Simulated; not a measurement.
# Ni2Ge: sliding across a plane

This session takes Ni2Ge and sets out to slide the crystal rigidly across a (0 0 1) plane.

Computed with an electronic-structure code (DFT PBEsol, scalar-relativistic, plane waves, PAW, unless a step's input says otherwise).

3 further runs of the same task are left out: 1 that didn't finish, 2 set aside as unsound or not needed.

## Step 1: The structure to begin with

The structure is hexagonal, space group P6_3/mmc (No. 194). Conventional cell: a = 3.972 Å, b = 3.972 Å, c = 5.014 Å, α = 90.00°, β = 90.00°, γ = 120.00°. Ni (site symmetry -6m2) has 5 Ge at 2.29 to 2.51 Å and 6 Ni at 2.61 Å as nearest neighbours. Around Ni (site symmetry -3m) lie 8 Ni at 2.51 to 2.61 Å and 6 Ge at 2.61 Å. Around Ge (site symmetry -6m2) lie 11 Ni at 2.29 to 2.61 Å.

Coordinates:

```
CELL_PARAMETERS angstrom
-3.97196 0.00000 0.00000
-1.98598 -3.43982 0.00000
0.00000 0.00000 10.02812
ATOMIC_POSITIONS crystal
Ni 0.66667 0.66667 0.12500
Ni 0.66667 0.66667 0.62500
Ni 0.33333 0.33333 0.37500
Ni 0.33333 0.33333 0.87500
Ni 0.00000 0.00000 0.00000
Ni 0.00000 0.00000 0.50000
Ni 0.00000 0.00000 0.25000
Ni 0.00000 0.00000 0.75000
Ge 0.66667 0.66667 0.37500
Ge 0.66667 0.66667 0.87500
Ge 0.33333 0.33333 0.12500
Ge 0.33333 0.33333 0.62500
```

It goes back to an entry of the Materials Project, which need not be the stable form.

It is built from the cell relaxed beforehand with the same method (11.42 Å³/atom).

## Step 2: Zero of the scan

Input file input.yaml:

```yaml
crystal:
  lattice:
    - [-3.9719628416, 0.0, 0.0]
    - [-1.9859814208, -3.4398207237, 0.0]
    - [0.0, 0.0, 10.028118864]
  atoms:
    - { symbol: Ni, position: [0.6666666667, 0.6666666667, 0.125] }
    - { symbol: Ni, position: [0.6666666667, 0.6666666667, 0.625] }
    - { symbol: Ni, position: [0.3333333333, 0.3333333333, 0.375] }
    - { symbol: Ni, position: [0.3333333333, 0.3333333333, 0.875] }
    - { symbol: Ni, position: [0.0, 0.0, 0.0] }
    - { symbol: Ni, position: [0.0, 0.0, 0.5] }
    - { symbol: Ni, position: [0.0, 0.0, 0.25] }
    - { symbol: Ni, position: [0.0, 0.0, 0.75] }
    - { symbol: Ge, position: [0.6666666667, 0.6666666667, 0.375] }
    - { symbol: Ge, position: [0.6666666667, 0.6666666667, 0.875] }
    - { symbol: Ge, position: [0.3333333333, 0.3333333333, 0.125] }
    - { symbol: Ge, position: [0.3333333333, 0.3333333333, 0.625] }
basis:
  ecutwfc: 420
kpoints:
  mp_grid: { grid: [14, 14, 5] }
hamiltonian:
  xc: pbesol
scf:
  occupations: { method: gaussian, width: 0.15 }
output:
  forces: true
  stress: true
  eigenvalues: true
```

On the command line:

```bash
$ dft run input.yaml --threads 2 --pin off --max-ram 5120MiB --backend cpu --events-out ev --progress --plain --runs-dir out
```

The log of the run, shortened:

```text
Warning: RAYON_NUM_THREADS=2 ignored (pool sized by the plan → 2); use --threads N
[...]
Pseudopotentials: kind: paw
Pseudopotential: Ni, paw, valence charge 18, recommended cutoff 420 eV (normal), Ni.paw
Pseudopotential: Ge, paw, valence charge 14, recommended cutoff 420 eV (normal), Ge.paw
Functional definition: PBEsol
[...]
Crystal: 12 atoms, lattice volume = 137.013 Å³
Basis set: ecut = 420 eV, 2721 PW (Γ), exchange–correlation on 54×54×144 points (8 copies of the dense FFT grid, shifted against one another)
Bands: 120, of which v1, the nominal top of the filled ones, is band 100 counted from 1 (99 counted from 0)
Symmetry: 48 space group operations
Space group: P63/mmc (ITA 194), of the structure as read, at distance tolerance 5.2e-5 Å
k-points: 72 of 980
[...]
SCF iter   1: F=—  HF=-63457.881369 eV  |F-HF|=—  |Δ(HF+E_count)|=         —  Δρ=2.29e-2  dr2=4.10e-1  ethr=1.77e-3  ⟨swp⟩=5.0  Hψ=26616  notcnv=0  defer=250
[...]
SCF iter   8: F=-63457.819166 eV  HF=-63457.819166 eV  |F-HF|=4.99e-8  |Δ(HF+E_count)|=   1.13e-7  Δρ=6.56e-6  dr2=5.56e-8  ethr=5.00e-11  ⟨swp⟩=8.0  Hψ=42806  notcnv=0
[...]
SCF converged after 8 iterations
Free energy (F): -63457.819166 eV
[...]
E sigma→0 (E₀):  -63457.776654 eV
Entropy (-TS):   -0.085025 eV (-7.085 meV/atom)
Fermi energy:    18.234028 eV
[...]
--- Forces (eV/Å), atoms counted from 1 ---
  atom   1  Ni    -0.00000000     0.00000000     0.00000000
  atom   2  Ni    -0.00000000     0.00000000     0.00000000
  atom   3  Ni     0.00000000    -0.00000000    -0.00000000
  atom   4  Ni     0.00000000    -0.00000000    -0.00000000
  atom   5  Ni     0.00000000     0.00000000     0.00000000
  atom   6  Ni     0.00000000     0.00000000     0.00000000
  atom   7  Ni     0.00000000    -0.00000000    -0.00000000
  atom   8  Ni     0.00000000    -0.00000000    -0.00000000
[...]
--- Stress (GPa, compression-positive) ---
        0.050096      -0.000000       0.000000
       -0.000000       0.050096      -0.000000
        0.000000      -0.000000       0.000868
  P = ⅓ Tr σ = 0.0337 GPa (0.337 kbar)
--- Band table (eV; the first three rows and the last of 72) ---
[...]
```

Run time: 33 s. Hardware: 2 threads of Arm Neoverse V2, shared host; peak memory 1.1 GiB.

The cell is repeated 2 times, 12 atoms in all. Reference values: F = -63457.8192 eV; pressure 0.03 GPa; largest force 0.000 eV/Å; gap on the mesh none (metal).

## Step 3: Next: sliding across a plane

The cut lies on the cell's a–b face, a (0 0 1) plane of area 13.66 Å², between layers 1.25 Å apart (Ni below, Ge, Ni above); the cell is 10.0 Å thick. Vector c is tilted by f times 1·a + 1·b (length 6.880 Å) with the atoms' Cartesian places fixed: one unrelaxed fault per cell.

## Step 4: Point f = 0.167

Input file input.yaml:

```yaml
crystal:
  lattice:
    - [-3.9719628416, 0.0, 0.0]
    - [-1.9859814208, -3.4398207237, 0.0]
    - [-0.9931893085, -0.5734181146, 10.028118864]
  atoms:
    - { symbol: Ni, position: [0.6562479167, 0.6562479167, 0.0625] }
    - { symbol: Ni, position: [0.5728979167, 0.5728979167, 0.5625] }
    - { symbol: Ni, position: [0.2812395833, 0.2812395833, 0.3125] }
    - { symbol: Ni, position: [0.1978895833, 0.1978895833, 0.8125] }
    - { symbol: Ni, position: [-0.15628125, -0.15628125, 0.9375] }
    - { symbol: Ni, position: [-0.07293125, -0.07293125, 0.4375] }
    - { symbol: Ni, position: [-0.03125625, -0.03125625, 0.1875] }
    - { symbol: Ni, position: [-0.11460625, -0.11460625, 0.6875] }
    - { symbol: Ge, position: [0.6145729167, 0.6145729167, 0.3125] }
    - { symbol: Ge, position: [0.5312229167, 0.5312229167, 0.8125] }
    - { symbol: Ge, position: [0.3229145833, 0.3229145833, 0.0625] }
    - { symbol: Ge, position: [0.2395645833, 0.2395645833, 0.5625] }
basis:
  ecutwfc: 420
kpoints:
  mp_grid: { grid: [14, 14, 5] }
hamiltonian:
  xc: pbesol
scf:
  occupations: { method: gaussian, width: 0.15 }
output:
  forces: true
  stress: true
  eigenvalues: true
```

On the command line:

```bash
$ dft run input.yaml --threads 2 --pin off --max-ram 5120MiB --backend cpu --events-out ev --progress --plain --runs-dir out
```

The log of the run, shortened:

```text
Warning: RAYON_NUM_THREADS=2 ignored (pool sized by the plan → 2); use --threads N
[...]
[... 4 set-up lines as earlier in the session ...]
[...]
Crystal: 12 atoms, lattice volume = 137.013 Å³
Basis set: ecut = 420 eV, 2707 PW (Γ), exchange–correlation on 54×54×144 points (8 copies of the dense FFT grid, shifted against one another)
Bands: 120, of which v1, the nominal top of the filled ones, is band 100 counted from 1 (99 counted from 0)
Symmetry: 2 space group operations
Space group: Cm (ITA 8), of the structure as read, at distance tolerance 5.2e-5 Å
k-points: 267 of 980 (time reversal used)
[...]
SCF converged after 10 iterations
Free energy (F): -63453.320286 eV
[...]
E sigma→0 (E₀):  -63453.275300 eV
Entropy (-TS):   -0.089970 eV (-7.498 meV/atom)
Fermi energy:    18.266927 eV
[...]
--- Forces (eV/Å), atoms counted from 1 ---
  atom   1  Ni    10.08412635     5.82207306    12.37828663
  atom   2  Ni    -0.00970636    -0.00560397    -0.04723918
  atom   3  Ni    -0.04676739    -0.02700117    -0.00470375
  atom   4  Ni    -0.09457224    -0.05460131     0.06214292
  atom   5  Ni    -9.77610312    -5.64423577   -12.78730817
  atom   6  Ni     0.01168532     0.00674652     0.00328498
  atom   7  Ni     0.06131791     0.03540191    -0.39015852
  atom   8  Ni    -0.09615472    -0.05551496    -0.00226977
[...]
--- Stress (GPa, compression-positive) ---
       14.525620       6.375546      16.186121
        6.375546       7.163773       9.345061
       16.186121       9.345062      19.779503
  P = ⅓ Tr σ = 13.8230 GPa (138.230 kbar)
--- Band table (eV; the first three rows and the last of 267) ---
[...]
```

Run time: 4.5 min. Hardware: 2 threads of Arm Neoverse V2, shared host; peak memory 2.9 GiB.

## Step 5: f = 0.500

Input file input.yaml:

```yaml
crystal:
  lattice:
    - [-3.9719628416, 0.0, 0.0]
    - [-1.9859814208, -3.4398207237, 0.0]
    - [-2.9789721312, -1.7199103619, 10.028118864]
  atoms:
    - { symbol: Ni, position: [0.6354166667, 0.6354166667, 0.0625] }
    - { symbol: Ni, position: [0.3854166667, 0.3854166667, 0.5625] }
    - { symbol: Ni, position: [0.1770833333, 0.1770833333, 0.3125] }
    - { symbol: Ni, position: [-0.0729166667, -0.0729166667, 0.8125] }
    - { symbol: Ni, position: [-0.46875, -0.46875, 0.9375] }
    - { symbol: Ni, position: [-0.21875, -0.21875, 0.4375] }
    - { symbol: Ni, position: [-0.09375, -0.09375, 0.1875] }
    - { symbol: Ni, position: [-0.34375, -0.34375, 0.6875] }
    - { symbol: Ge, position: [0.5104166667, 0.5104166667, 0.3125] }
    - { symbol: Ge, position: [0.2604166667, 0.2604166667, 0.8125] }
    - { symbol: Ge, position: [0.3020833333, 0.3020833333, 0.0625] }
    - { symbol: Ge, position: [0.0520833333, 0.0520833333, 0.5625] }
basis:
  ecutwfc: 420
kpoints:
  mp_grid: { grid: [14, 14, 5] }
hamiltonian:
  xc: pbesol
scf:
  occupations: { method: gaussian, width: 0.15 }
output:
  forces: true
  stress: true
  eigenvalues: true
```

On the command line:

```bash
$ dft run input.yaml --threads 2 --pin off --max-ram 5120MiB --backend cpu --events-out ev --progress --plain --runs-dir out
```

The log of the run, shortened:

```text
Warning: RAYON_NUM_THREADS=2 ignored (pool sized by the plan → 2); use --threads N
[...]
[... 4 set-up lines as earlier in the session ...]
[...]
Crystal: 12 atoms, lattice volume = 137.013 Å³
Basis set: ecut = 420 eV, 2709 PW (Γ), exchange–correlation on 54×54×144 points (8 copies of the dense FFT grid, shifted against one another)
Bands: 120, of which v1, the nominal top of the filled ones, is band 100 counted from 1 (99 counted from 0)
[... 2 set-up lines as earlier in the session ...]
k-points: 267 of 980 (time reversal used)
[...]
SCF converged after 11 iterations
Free energy (F): -63449.553513 eV
[...]
E sigma→0 (E₀):  -63449.515258 eV
Entropy (-TS):   -0.076509 eV (-6.376 meV/atom)
Fermi energy:    18.239783 eV
[...]
--- Forces (eV/Å), atoms counted from 1 ---
  atom   1  Ni    -9.79478595    -5.65502231    12.00946378
  atom   2  Ni     0.02319272     0.01339032     0.01134114
  atom   3  Ni     0.02679374     0.01546937    -0.08348322
  atom   4  Ni    -0.04399325    -0.02539952     0.03115174
  atom   5  Ni    -1.67150269    -0.96504253   -25.87741873
  atom   6  Ni    -0.01626376    -0.00938988     0.00085286
  atom   7  Ni    -0.20256859    -0.11695303    -0.30656573
  atom   8  Ni     0.01838732     0.01061592    -0.03883776
[...]
--- Stress (GPa, compression-positive) ---
       27.455921      15.544211       1.328000
       15.544211       9.507013       0.766721
        1.327999       0.766721      40.070214
  P = ⅓ Tr σ = 25.6777 GPa (256.777 kbar)
--- Band table (eV; the first three rows and the last of 267) ---
[...]
```

Run time: 4.8 min. Hardware: 2 threads of Arm Neoverse V2, shared host; peak memory 2.9 GiB.

## Step 6: Point f = 0.833

Input file input.yaml:

```yaml
crystal:
  lattice:
    - [-3.9719628416, 0.0, 0.0]
    - [-1.9859814208, -3.4398207237, 0.0]
    - [-4.9647549538, -2.8664026091, 10.028118864]
  atoms:
    - { symbol: Ni, position: [0.6145854167, 0.6145854167, 0.0625] }
    - { symbol: Ni, position: [0.1979354167, 0.1979354167, 0.5625] }
    - { symbol: Ni, position: [0.0729270833, 0.0729270833, 0.3125] }
    - { symbol: Ni, position: [-0.3437229167, -0.3437229167, 0.8125] }
    - { symbol: Ni, position: [-0.78121875, -0.78121875, 0.9375] }
    - { symbol: Ni, position: [-0.36456875, -0.36456875, 0.4375] }
    - { symbol: Ni, position: [-0.15624375, -0.15624375, 0.1875] }
    - { symbol: Ni, position: [-0.57289375, -0.57289375, 0.6875] }
    - { symbol: Ge, position: [0.4062604167, 0.4062604167, 0.3125] }
    - { symbol: Ge, position: [-0.0103895833, -0.0103895833, 0.8125] }
    - { symbol: Ge, position: [0.2812520833, 0.2812520833, 0.0625] }
    - { symbol: Ge, position: [-0.1353979167, -0.1353979167, 0.5625] }
basis:
  ecutwfc: 420
kpoints:
  mp_grid: { grid: [14, 14, 5] }
hamiltonian:
  xc: pbesol
scf:
  occupations: { method: gaussian, width: 0.15 }
output:
  forces: true
  stress: true
  eigenvalues: true
```

On the command line:

```bash
$ dft run input.yaml --threads 2 --pin off --max-ram 5120MiB --backend cpu --events-out ev --progress --plain --runs-dir out
```

The log of the run, shortened:

```text
Warning: RAYON_NUM_THREADS=2 ignored (pool sized by the plan → 2); use --threads N
[...]
[... 4 set-up lines as earlier in the session ...]
[...]
Crystal: 12 atoms, lattice volume = 137.013 Å³
Basis set: ecut = 420 eV, 2707 PW (Γ), exchange–correlation on 54×54×160 points (8 copies of the dense FFT grid, shifted against one another)
Bands: 120, of which v1, the nominal top of the filled ones, is band 100 counted from 1 (99 counted from 0)
[... 2 set-up lines as earlier in the session ...]
k-points: 267 of 980 (time reversal used)
[...]
SCF converged after 10 iterations
Free energy (F): -63453.655027 eV
[...]
E sigma→0 (E₀):  -63453.613956 eV
Entropy (-TS):   -0.082143 eV (-6.845 meV/atom)
Fermi energy:    18.184858 eV
[...]
--- Forces (eV/Å), atoms counted from 1 ---
  atom   1  Ni     0.36398881     0.21014904     0.80483156
  atom   2  Ni     0.01881258     0.01086145    -0.03465092
  atom   3  Ni    -0.04689401    -0.02707427    -0.00765466
  atom   4  Ni     0.00559083     0.00322787     0.30085816
  atom   5  Ni    10.94851090     6.32112572   -14.57082624
  atom   6  Ni    -0.00880220    -0.00508195     0.01473064
  atom   7  Ni     0.03296645     0.01903319    -0.49166266
  atom   8  Ni     0.01861978     0.01075014     0.00192316
[...]
--- Stress (GPa, compression-positive) ---
       14.938712       5.874138     -17.426212
        5.874138       8.155841     -10.061028
      -17.426210     -10.061027      19.474031
  P = ⅓ Tr σ = 14.1895 GPa (141.895 kbar)
--- Band table (eV; the first three rows and the last of 267) ---
[...]
```

Run time: 4.2 min. Hardware: 2 threads of Arm Neoverse V2, shared host; peak memory 2.9 GiB.

## Step 7: Results of the scan

The scan, with free energies counted from the undisturbed cell:

```csv
f,γ (mJ/m²),shear traction (GPa)
0.000,0,0.0
0.167,5276,139.3
0.500,9693,20.0
0.833,4883,-152.8
```

## Step 8: Results

| quantity | value |
| --- | --- |
| highest fault energy sampled | 9693 mJ/m² at f = 0.500 |
| largest shear traction sampled | 152.8 GPa |

What this shows: The highest point computed is 9693 mJ/m², at f = 0.500; the true top can lie between points. Nothing is relaxed, so these energies are upper bounds; letting the layers move apart would lower them. Spin polarisation is off in the runs that give these values; a magnetic solution could lie lower. Where forces pass 15 eV/Å atoms stand far too close, the PAW spheres overlap strongly and those numbers are rough.
